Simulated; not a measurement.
# ZrB2: relaxing cell and atoms

The task, for ZrB2: one run (relaxing cell and atoms).

Method: DFT r2SCAN, scalar-relativistic, plane waves, PAW.

**The experiment to reproduce.**

From “Chemical Bonding in Epitaxial ZrB2 Studied by X-ray Spectroscopy”, 2018, arxiv:1801.08663, for a ceramic of ZrB2: lattice constant a 3.167 Å; lattice constant c 3.531 Å.

How close the calculation comes is told below.

## Step 1: The starting structure

Symmetry: P6/mmm, No. 191, hexagonal system. The conventional cell has a = 3.167 Å, b = 3.167 Å, c = 3.531 Å, α = 90.00°, β = 90.00°, γ = 120.00°. Zr (site symmetry 6/mmm) is surrounded by 12 B at 2.54 Å. B (site symmetry -6m2) is surrounded by 3 B at 1.83 Å and 6 Zr at 2.54 Å.

Structure file:

```
Zr B
1.0
     3.16700    0.00000    0.00000
    -1.58350    2.74270    0.00000
     0.00000    0.00000    3.53100
Zr B
1 2
Direct
  0.00000 0.00000 0.00000
  0.33333 0.66667 0.50000
  0.66667 0.33333 0.50000
```

## Step 2: Relaxing cell and atoms: ZrB2, no spin

File input.yaml:

```yaml
crystal:
  lattice:
    - [3.167, 0.0, 0.0]
    - [-1.5835, 2.7427024538, 0.0]
    - [0.0, 0.0, 3.531]
  atoms:
    - { symbol: Zr, position: [0.0, 0.0, 0.0] }
    - { symbol: B, position: [0.3333333333, 0.6666666667, 0.5] }
    - { symbol: B, position: [0.6666666667, 0.3333333333, 0.5] }
scf:
  occupations: { method: gaussian, width: 0.1 }
output:
  forces: true
  stress: true
  write_density: true
  write_potential: true
  elf: true
  volumetric_format: npy
kpoints:
  mp_grid: { grid: [18, 18, 12] }
hamiltonian:
  xc: r2scan
relax:
  f_tol: 0.005
  cell: { stress_tol: 0.05 }
```

Launch:

```console
dft run input.yaml --threads 8 --pin off --max-ram 20480MiB --backend cpu --events-out ev --progress --plain --runs-dir out
```

Log:

```text
Warning: RAYON_NUM_THREADS=8 ignored (pool sized by the plan → 8); use --threads N
Engine: dft, aarch64-unknown-linux-gnu
Pseudopotentials: kind: paw
Pseudopotential: Zr, paw, valence charge 12, recommended cutoff 500 eV (meta_gga), Zr.paw
Pseudopotential: B, paw, valence charge 3, recommended cutoff 500 eV (meta_gga), B.paw
Functional definition: r2SCAN
  parameter k0 = 0.174
  parameter k1 = 0.065
  parameter a1 = 4.9479
  exchange = r2scan_x(k0 = k0, k1 = k1, a1 = a1)
  correlation = r2scan_c
Crystal: 3 atoms, lattice volume = 30.671 Å³
Basis set: ecut = 500 eV, 787 PW (Γ), exchange–correlation on 96×96×108 points (64 copies of the dense FFT grid, shifted against one another)
Bands: 13, of which v1, the nominal top of the filled ones, is band 9 counted from 1 (8 counted from 0)
Symmetry: 24 space group operations
Space group: P6/mmm (ITA 191), of the structure as read, at distance tolerance 3.1e-5 Å
k-points: 259 of 3888
Non-local potential: Zr, projectors of the file, l = 0: 3, l = 1: 2, l = 2: 2, l = 3: 2
Non-local potential: B, projectors of the file, l = 0: 2, l = 1: 2, l = 2: 1
PAW form: soft (Blöchl's): semilocal exchange-correlation on the pseudo side does not see the compensation charge
PAW frozen core: Zr, regenerated for the run's functional (the file was generated under x = pbe(κ = 0.804, μ = 0.2195149727645171), c = pbe(β = 0.06672455060314922))
PAW frozen core: B, regenerated for the run's functional (the file was generated under x = pbe(κ = 0.804, μ = 0.2195149727645171), c = pbe(β = 0.06672455060314922))
PAW one-centre angular grid: Zr, 590 points (default); XC on 160 Gauss nodes
PAW one-centre angular grid: B, 302 points (default); XC on 160 Gauss nodes
Initial density: superposition of atomic densities (neutral atoms: chi_scale 0, normalization atom), corrected by the library's trained network
Initial wavefunctions: pseudopotential atomic-orbital guess
Functional: x = r2scan, c = r2scan; τ floored in thin density (d = 2e-4 eV/Å³)
SCF iter   1: F=—  HF=-4511.255461 eV  |F-HF|=—  |Δ(HF+E_count)|=         —  Δρ=6.20e-3  dr2=6.81e-3  dr2_τ=2.40e-1  ethr=1.77e-3  ⟨swp⟩=5.2  Hψ=18080  notcnv=0
preconditioner: auto → none  [metal: Δε(μ)=0.093 eV  Ē_g=9.465 eV  σ=0.100 eV  W_gap=0.44  n_scr=8 (ndim 8)  ℏωp=21.2 eV  f_vac=0.000  D(μ)=0.22/eV (n_scr^D=0)  sad-step TF]
SCF iter   2: F=—  HF=-4511.332124 eV  |F-HF|=—  |Δ(HF+E_count)|=   7.67e-2  Δρ=4.50e-3  dr2=3.64e-3  dr2_τ=1.12e-4  ethr=3.78e-5  ⟨swp⟩=2.0  Hψ=8804  notcnv=0  defer=2
SCF iter   3: F=—  HF=-4511.332973 eV  |F-HF|=—  |Δ(HF+E_count)|=   8.49e-4  Δρ=1.55e-3  dr2=1.65e-3  dr2_τ=1.12e-4  ethr=2.02e-5  ⟨swp⟩=2.0  Hψ=5949  notcnv=0  defer=2
SCF iter   4: F=—  HF=-4511.332670 eV  |F-HF|=—  |Δ(HF+E_count)|=   3.03e-4  Δρ=2.94e-4  dr2=2.64e-5  dr2_τ=8.73e-6  ethr=9.17e-6  ⟨swp⟩=2.0  Hψ=4645  notcnv=0  defer=2
SCF iter   5: F=—  HF=-4511.332686 eV  |F-HF|=—  |Δ(HF+E_count)|=   1.60e-5  Δρ=1.24e-4  dr2=4.35e-6  dr2_τ=2.63e-7  ethr=1.47e-7  ⟨swp⟩=2.2  Hψ=5210  notcnv=0  defer=2
SCF iter   6: F=-4511.332689 eV  HF=-4511.332689 eV  |F-HF|=1.07e-7  |Δ(HF+E_count)|=   3.21e-6  Δρ=1.82e-5  dr2=7.95e-8  dr2_τ=7.93e-9  ethr=5.56e-10  ⟨swp⟩=7.0  Hψ=21678  notcnv=0
SCF 1 converged in 6 iterations: F = -4511.332689 eV  dr2 = 7.95e-8
relax step   1: F+E_penalty+E_count = -4511.33268928 eV  Δ(F+E_penalty+E_count) = +0.000e0 eV  max|allowed force component| = 4.503e-16 eV/Å  Δτ_max = 0.0000 Å  P = +1.375 GPa  Ω = 30.671 Å³  (6 SCF iters, dr2 threshold 1.00e-7 eV, accepted)
Crystal: 3 atoms, lattice volume = 31.003 Å³
Basis set: ecut = 500 eV, 781 PW (Γ), exchange–correlation on 96×96×108 points (64 copies of the dense FFT grid, shifted against one another)
Initial density: handed on by an earlier stage of this run
Initial wavefunctions: those handed on with the density
iter 1 solved again at ethr=2.21e-6 eV; its pass at ethr=3.10e-3 eV (dr2=3.98e-4 eV) is discarded
SCF iter   1: F=—  HF=-4511.329785 eV  |F-HF|=—  |Δ(HF+E_count)|=         —  Δρ=9.90e-4  dr2=3.55e-4  dr2_τ=2.23e-3  ethr=2.21e-6  ⟨swp⟩=2.0  Hψ=23456  notcnv=0
preconditioner: auto → none  [metal: Δε(μ)=0.063 eV  Ē_g=9.339 eV  σ=0.100 eV  W_gap=0.34  n_scr=8 (ndim 8)  ℏωp=21.1 eV  f_vac=0.000  D(μ)=0.23/eV (n_scr^D=0)]
SCF iter   2: F=—  HF=-4511.332717 eV  |F-HF|=—  |Δ(HF+E_count)|=   2.93e-3  Δρ=3.80e-4  dr2=2.16e-5  dr2_τ=5.09e-6  ethr=1.97e-6  ⟨swp⟩=2.0  Hψ=5697  notcnv=0
SCF iter   3: F=—  HF=-4511.332731 eV  |F-HF|=—  |Δ(HF+E_count)|=   1.32e-5  Δρ=1.56e-4  dr2=3.36e-6  dr2_τ=4.01e-7  ethr=1.20e-7  ⟨swp⟩=2.3  Hψ=5708  notcnv=0
SCF iter   4: F=-4511.332733 eV  HF=-4511.332733 eV  |F-HF|=1.83e-7  |Δ(HF+E_count)|=   2.25e-6  Δρ=2.53e-5  dr2=2.74e-7  dr2_τ=3.99e-8  ethr=1.67e-9  ⟨swp⟩=6.9  Hψ=21237  notcnv=0
SCF 2 converged in 4 iterations: F = -4511.332733 eV  dr2 = 2.74e-7
relax step   2: F+E_penalty+E_count = -4511.33273265 eV  Δ(F+E_penalty+E_count) = -4.338e-5 eV  max|allowed force component| = 4.441e-16 eV/Å  Δτ_max = 0.0000 Å  P = -1.078 GPa  Ω = 31.003 Å³  energy of the carried Pulay correction = -2.001e-4 eV  (4 SCF iters, dr2 threshold 3.00e-7 eV, accepted)
Crystal: 3 atoms, lattice volume = 30.854 Å³
iter 1 solved again at ethr=5.18e-7 eV; its pass at ethr=3.10e-3 eV (dr2=9.32e-5 eV) is discarded
SCF iter   1: F=—  HF=-4511.333363 eV  |F-HF|=—  |Δ(HF+E_count)|=         —  Δρ=4.72e-4  dr2=7.79e-5  dr2_τ=4.76e-4  ethr=5.18e-7  ⟨swp⟩=2.5  Hψ=23031  notcnv=0
preconditioner: auto → none  [metal: Δε(μ)=0.066 eV  Ē_g=9.388 eV  σ=0.100 eV  W_gap=0.33  n_scr=8 (ndim 8)  ℏωp=21.1 eV  f_vac=0.000  D(μ)=0.23/eV (n_scr^D=0)]
SCF iter   2: F=—  HF=-4511.334002 eV  |F-HF|=—  |Δ(HF+E_count)|=   6.39e-4  Δρ=1.76e-4  dr2=4.58e-6  dr2_τ=1.07e-6  ethr=4.33e-7  ⟨swp⟩=2.0  Hψ=5699  notcnv=0
SCF iter   3: F=—  HF=-4511.334004 eV  |F-HF|=—  |Δ(HF+E_count)|=   2.60e-6  Δρ=7.06e-5  dr2=6.75e-7  dr2_τ=7.20e-8  ethr=1.67e-9  ⟨swp⟩=9.1  Hψ=21190  notcnv=0
SCF iter   4: F=-4511.334005 eV  HF=-4511.334005 eV  |F-HF|=3.22e-8  |Δ(HF+E_count)|=   4.24e-7  Δρ=1.07e-5  dr2=4.78e-8  dr2_τ=7.45e-9  ethr=1.67e-9  ⟨swp⟩=8.4  Hψ=19083  notcnv=0
SCF 3 converged in 4 iterations: F = -4511.334005 eV  dr2 = 4.78e-8
relax step   3: F+E_penalty+E_count = -4511.33400471 eV  Δ(F+E_penalty+E_count) = -1.272e-3 eV  max|allowed force component| = 1.419e-16 eV/Å  Δτ_max = 0.0000 Å  P = -0.007 GPa  Ω = 30.854 Å³  energy of the carried Pulay correction = -1.105e-4 eV  (4 SCF iters, dr2 threshold 3.00e-7 eV, accepted)
Initial wavefunctions: pseudopotential atomic-orbital guess (no wavefunctions were taken with the density)
iter 1 solved again at ethr=3.02e-8 eV; its pass at ethr=3.10e-3 eV (dr2=5.44e-6 eV) is discarded
SCF iter   1: F=—  HF=-4511.334114 eV  |F-HF|=—  |Δ(HF+E_count)|=         —  Δρ=2.27e-5  dr2=6.05e-8  dr2_τ=1.48e-7  ethr=3.02e-8  ⟨swp⟩=3.3  Hψ=27585  notcnv=0
preconditioner: auto → none  [metal: Δε(μ)=0.072 eV  Ē_g=9.386 eV  σ=0.100 eV  W_gap=0.36  n_scr=8 (ndim 8)  ℏωp=21.1 eV  f_vac=0.000  D(μ)=0.23/eV (n_scr^D=0)]
SCF iter   2: F=—  HF=-4511.334115 eV  |F-HF|=—  |Δ(HF+E_count)|=   4.64e-7  Δρ=1.11e-5  dr2=1.30e-8  dr2_τ=4.85e-9  ethr=3.36e-10  ⟨swp⟩=2.1  Hψ=4996  notcnv=0
SCF iter   3: F=—  HF=-4511.334115 eV  |F-HF|=—  |Δ(HF+E_count)|=   5.33e-9  Δρ=6.93e-6  dr2=1.90e-9  dr2_τ=2.27e-9  ethr=7.21e-11  ⟨swp⟩=2.1  Hψ=4729  notcnv=0
SCF iter   4: F=—  HF=-4511.334115 eV  |F-HF|=—  |Δ(HF+E_count)|=   5.78e-9  Δρ=1.08e-6  dr2=5.60e-11  dr2_τ=5.70e-11  ethr=1.05e-11  ⟨swp⟩=2.0  Hψ=5385  notcnv=0
SCF iter   5: F=-4511.334115 eV  HF=-4511.334115 eV  |F-HF|=1.82e-12  |Δ(HF+E_count)|=  1.76e-10  Δρ=1.08e-7  dr2=6.42e-13  dr2_τ=4.27e-13  ethr=1.00e-12  ⟨swp⟩=5.9  Hψ=14443  notcnv=0
SCF 4 converged in 5 iterations: F = -4511.334115 eV  dr2 = 6.42e-13
relax step   4: F+E_penalty+E_count = -4511.33411468 eV  Δ(F+E_penalty+E_count) = -1.100e-4 eV  max|allowed force component| = 8.635e-17 eV/Å  Δτ_max = 0.0000 Å  P = -0.006 GPa  Ω = 30.854 Å³  stress off target by 2.93e-2 GPa  SCF on the basis re-selected at this cell (its energy is not comparable with the rows above)  (5 SCF iters)
basis re-selected at this cell: Δ(F+E_penalty+E_count) = -1.100e-4 eV, ΔP = +0.001 GPa vs the last step (what re-selecting the basis moved, of the pressure what is left beyond the Pulay correction that the steps carried, after the strain that the cell walked since its last selection, with what the two solves' SCF thresholds leave and, on support functions, any second-order correction that the steps lacked; it is no measure of the basis error at this ecutwfc). This SCF's stress stands 2.93e-2 GPa from its target on what of the cell is left free (relax.cell.stress_tol is 5.00e-2 GPa) and its largest allowed force component is 8.64e-17 eV/Å (relax.f_tol is 5.00e-3 eV/Å): within both
SCF converged after 5 iterations
Free energy (F): -4511.334115 eV
Harris-Foulkes:  -4511.334115 eV  (|F-HF|=1.82e-12)
Internal energy: -4511.332958 eV  (E = F + TS)
E sigma→0 (E₀):  -4511.333536 eV
Entropy (-TS):   -0.001156 eV (-0.385 meV/atom)
Fermi energy:    15.919406 eV
--- Per-component energies (eV) ---
  E_band       = -38.071424
  E_kinetic    = 433.843383
  E_local      = -555.733085  (includes V_loc(G=0)·N_el)
  E_nonlocal   = 99.645857
  E_hartree    = 175.536247
  E_xc         = -221.114966
  E_vxc        = -297.141017  (∫ρ·V_xc dr)
  E_paw        = -3130.720093  (= ΣΔE_a)
  E_vpaw       = -86.055586  (= ΣTr[D̂ρ^β])
  E_aug_tail   = 0.000005  (compensation charges beyond the density's cutoff)
  E_vtau       = 16.296522  (kinetic-family band-sum trace: ∫τ·v_τ [+ j·A + Jᵃ·Aᵃ] dr)
  E_ewald      = -1312.588682
  E_core_change = -0.201626  (= ΣΔE_core)
  E_smearing   = -0.001156  (= −TS)
  E_closure    = 0.000000  (closes the sum)
  Σ components = -4511.334115   (vs F -4511.334115, Δ=0.00e0)
--- Forces (eV/Å), atoms counted from 1 ---
  atom   1  Zr    -0.00000000    -0.00000000     0.00000000
  atom   2  B      0.00000000    -0.00000000     0.00000000
  atom   3  B      0.00000000     0.00000000     0.00000000
  max |Σ_I F_I| component: 1.85e-17 eV/Å
--- Stress (GPa, compression-positive) ---
        0.005452      -0.000000       0.000000
       -0.000000       0.005452       0.000000
        0.000000       0.000000      -0.029332
  P = ⅓ Tr σ = -0.0061 GPa (-0.061 kbar)
--- Band table (eV; the first three rows and the last of 259) ---
  k-point 0: bands = ["-34.5713", "-12.0661", "-11.4848", "-11.4848", "2.2238", "13.1191", "13.1191", "13.1728", "13.1991", "19.4479", "19.4479", "20.2184", "20.2184"]
  k-point 1: bands = ["-34.5700", "-12.0918", "-11.4831", "-11.4831", "2.3286", "12.2258", "13.1868", "13.1868", "14.1142", "18.8789", "18.8789", "19.9948", "19.9948"]
  k-point 2: bands = ["-34.5665", "-12.1612", "-11.4784", "-11.4784", "2.6281", "11.2426", "13.3873", "13.3873", "15.0240", "18.0156", "18.0156", "19.4035", "19.4035"]
  k-point 258: bands = ["-34.4122", "-12.1335", "-12.1186", "-12.1186", "6.4748", "6.4748", "10.5602", "12.9472", "12.9472", "20.1016", "22.0670", "22.0670", "22.6615"]
--- Relaxed structure (3 steps of the walk, 3 accepted, 1 SCFs on fresh bases) ---
  F+E_penalty+E_count = -4511.33411468 eV   max|allowed force component| = 8.635e-17 eV/Å   (the final SCF, on the basis selected at the relaxed cell)
  cell:  # Å, volume = 30.8541 Å³
    - [3.1672471805827094, 0.0, 0.0]
    - [-1.5836235902913547, 2.742916518449266, 0.0]
    - [0.0, 0.0, 3.551558793860957]
  atoms:
    - { symbol: Zr, position: [7.854001926363078e-35, -2.5357278591344114e-35, 0.0] }
    - { symbol: B, position: [0.3333333333333333, 0.6666666666666666, 0.5] }
    - { symbol: B, position: [0.6666666666666666, 0.3333333333333333, 0.5] }
```

Run time: 8 s. Hardware: 8 threads of Arm Neoverse V1, shared host; peak memory 0.55 GiB.

The steps of the relaxation:

| step | E - E(step 1) (eV/cell) | largest force component (eV/Å) | pressure (GPa) | volume (Å³) |
| --- | --- | --- | --- | --- |
| 1 | 0.0000 | 0.0000 | 1.38 | 30.67 |
| 2 | 0.0000 | 0.0000 | -1.08 | 31.00 |
| 3 | -0.0013 | 0.0000 | -0.01 | 30.85 |
| 4 | -0.0014 | 0.0000 | -0.01 | 30.85 |

Step 1 is the start. Step 4 repeats the geometry before it on a plane-wave basis chosen anew for that cell, so its energy need not be comparable with the rows above.

|  | before | after | change |
| --- | --- | --- | --- |
| a (Å) | 3.167 | 3.167 | 0.0 % |
| b (Å) | 3.167 | 3.167 | 0.0 % |
| c (Å) | 3.531 | 3.552 | +0.6 % |
| volume (Å³/atom) | 10.22 | 10.28 | +0.6 % |
| shortest distance (Å) | 1.828 | 1.829 | 0.0 % |
| space group (0.01 Å) | P6/mmm | P6/mmm | same |

Forces and stress were held to the start's 24 operations: a distortion of lower symmetry was not tested.

Density in a lattice plane of the grid's cell (edges 3.17 and 3.17 Å, at 0.500 of the third edge), which holds B.

Ten even steps from ' ' (0.14 e/Å³) to '@' (0.78 e/Å³):
```
        ..::--==**##%%@@@@%%##**==--::..        
    ....::--==**##%%@@@@@@%%##++==--::..        
  ....::--==**##%%@@@@@@@@%%**++==::::....      
..::::--++**####%%%%%%%%%%##**++==--::..........
::--==++**##%%**++==++**%%##**++==--::::::..::::
==++**######**==::::++##%%##**++====------------
++**##%%%%##++--::--**%%@@%%##**++++==========++
##%%%%@@@@##++====**%%@@@@%%####****************
%%@@@@@@@@%%****##%%@@@@@@%%%%%%%%########%%%%%%
@@@@@@@@%%%%%%%%%%@@@@@@@@@@@@@@%%%%%%%%%%@@@@@@
%%%%%%%%########%%%%%%%%@@@@@@%%##****%%@@@@@@@@
##****************####%%@@@@%%**====++##@@@@%%%%
++++==========++++**##%%@@%%**--::--++##%%%%##**
==------------====++**##%%##++::::==**######**++
::::::..::::::--==++**##%%**++==++**%%##**++==--
............::--==++**##%%%%%%%%%%####**++--::::
        ....::::==++**%%@@@@@@@@%%##**==--::....
          ..::--==++##%%@@@@@@%%##**==--::....  
          ..::--==**##%%@@@@%%##**==--::..      
        ....::--++**##%%@@%%##**++--::....      
```
Columns run along the first of these edges and rows up along the second, over one cell in 24 and 20 even steps from the bottom left corner. Atoms in the plane (fractional): B at (0.33, 0.67), B at (0.67, 0.33).

ELF in the same plane.

Values, 12 rows by 12 columns:
```
0.19 0.28 0.44 0.61 0.72 0.77 0.78 0.73 0.61 0.44 0.28 0.19
0.32 0.44 0.54 0.55 0.46 0.42 0.48 0.57 0.55 0.44 0.32 0.28
0.53 0.61 0.55 0.25 0.05 0.04 0.25 0.55 0.61 0.53 0.44 0.44
0.72 0.72 0.46 0.05 0.01 0.10 0.48 0.72 0.71 0.61 0.55 0.61
0.83 0.77 0.42 0.04 0.10 0.43 0.78 0.82 0.72 0.55 0.57 0.73
0.87 0.78 0.48 0.25 0.48 0.78 0.86 0.78 0.48 0.25 0.48 0.78
0.83 0.73 0.57 0.55 0.72 0.82 0.78 0.43 0.10 0.04 0.42 0.77
0.72 0.61 0.55 0.61 0.71 0.72 0.48 0.10 0.01 0.05 0.46 0.72
0.53 0.44 0.44 0.53 0.61 0.55 0.25 0.04 0.05 0.25 0.55 0.61
0.32 0.28 0.32 0.44 0.55 0.57 0.48 0.42 0.46 0.55 0.54 0.44
0.19 0.19 0.28 0.44 0.61 0.73 0.78 0.77 0.72 0.61 0.44 0.28
0.14 0.19 0.32 0.53 0.72 0.83 0.87 0.83 0.72 0.53 0.32 0.19
```
Columns run along the first of these edges and rows up along the second, over one cell in 12 and 12 even steps from the bottom left corner. Atoms in the plane (fractional): B at (0.33, 0.67), B at (0.67, 0.33).

Both are smooth fields of the valence electrons: close to the nuclei they are not physical.

Maxima of ELF outside the ion cores: 0.87 on the B–B line, 0.9 Å from B; 0.69 beside B, off the lines to its neighbours, 0.8 Å from B.

## Step 3: Results

```
step  volume (Å³/atom)  pressure (GPa)  energy (eV)  gap on the mesh (eV)  time
   2             10.28             0.0    -4511.334                  0.00   8 s
```

| quantity | value |
| --- | --- |
| relaxed cell, step 2 | a = 3.167 Å, b = 3.167 Å, c = 3.552 Å, α = 90.00°, β = 90.00°, γ = 120.00° |

**Reading.** A measured lattice constant a of ZrB2 is 3.167 Å (ceramic; “Chemical Bonding in Epitaxial ZrB2 Studied by X-ray Spectroscopy”, 2018, arxiv:1801.08663); the calculated 3.167 Å misses it by 0.0 %. A measured lattice constant c of ZrB2 is 3.531 Å (ceramic; “Chemical Bonding in Epitaxial ZrB2 Studied by X-ray Spectroscopy”, 2018, arxiv:1801.08663); the calculated 3.552 Å misses it by +0.6 %. That is the cell relaxed with r2SCAN, without thermal expansion or zero-point motion.
